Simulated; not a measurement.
BCl3 on a (001) slab of MoS2 (R3m (No. 160)), 3 planes, outer planes S (top) and S (bottom), 1 a cell of 34.4 Å², relaxed and still whole (its atoms last):

```xyz
16
Lattice="6.3059 0.0000 0.0000 -3.1529 5.4611 0.0000 0.0000 0.0000 21.1272" Properties=species:S:1:pos:R:3 pbc="T T T"
S     3.1529    1.8204    8.0000
S     1.5765    4.5509    8.0000
S     0.0000    1.8204    8.0000
S    -1.5765    4.5509    8.0000
Mo    1.5746    0.9107    9.5683
Mo    0.0000    3.6407    9.5680
Mo    4.7299    0.9083    9.5683
Mo    3.1543    3.6421    9.5683
S     3.1529    1.8204   11.1302
S     1.5783    4.5477   11.1362
S    -0.0037    1.8203   11.1362
S    -1.5746    4.5541   11.1362
B     3.1529    1.8204   14.4541
Cl    4.0054    3.3457   14.4660
Cl    4.0476    0.3195   14.4659
Cl    1.4058    1.7959   14.4659
```

The calculation used DFT PBE+D3(BJ), scalar-relativistic, plane waves, PAW. Plane waves to 420 eV, a k mesh through Γ of 3×3×1 on the computed 16-atom cell and Gaussian smearing (0.05 eV); no spin polarisation. A dipole correction removes the field between periodic images along c.

It binds with 0.54 eV a molecule against the clean slab and the free molecule (no zero-point or thermal terms); its shortest contact is B–S 3.32 Å. Take first-order desorption with no barrier to adsorption, no reaction on the face and an assumed prefactor of 10^13 s⁻¹.

Q: How long does a molecule stay at 300 K?

A: τ = ν⁻¹·exp(E/k_BT) with k_BT = 0.0259 eV: E/k_BT = 20.9, so τ ≈ 1×10^-4 s. At about one hit a site a second (10⁻⁶ mbar) the coverage is near τ × 1 s⁻¹, so a layer needs roughly 8×10^-3 mbar.

Q: Where does its peak lie in a desorption experiment heated at 5 K/s?

A: The peak obeys E/(k_B·T_p²) = (ν/β)·exp(−E/k_BT_p). Solving gives T_p ≈ 207 K (E/k_BT_p = 30.2). An error of 0.1 eV in E moves it by about 38 K, and larger molecules have larger prefactors, which lowers it.

Q: Is this physisorption or chemisorption?

A: The tightest contact, Cl–S 3.62 Å, is 1.75 times the sum of covalent radii, and deformation and lateral interaction add up to -0.14 eV; under 0.01 e cross the plane between them. This is physisorption.

Wall time of the runs, where recorded: PBE+D3(BJ) single point (3 runs, 4 to 16 atoms), 1.3 to 5.7 s each on 4 threads of Arm Neoverse V1; PBE+D3(BJ) cell relaxation (3 atoms), 31 s on one thread of Intel Xeon 6975P-C (Granite Rapids); PBE+D3(BJ) relaxation (5 runs, 4 to 16 atoms), 11 s to 6.8 min each on 4 threads of Arm Neoverse V1. Launch command of the longest: `dft run input.yaml --threads 4 --pin off --max-ram 12288MiB --backend cpu --events-out ev --progress --plain --runs-dir out`. This isn't a like-for-like benchmark. The hosts were shared with other jobs. The program was a development build.
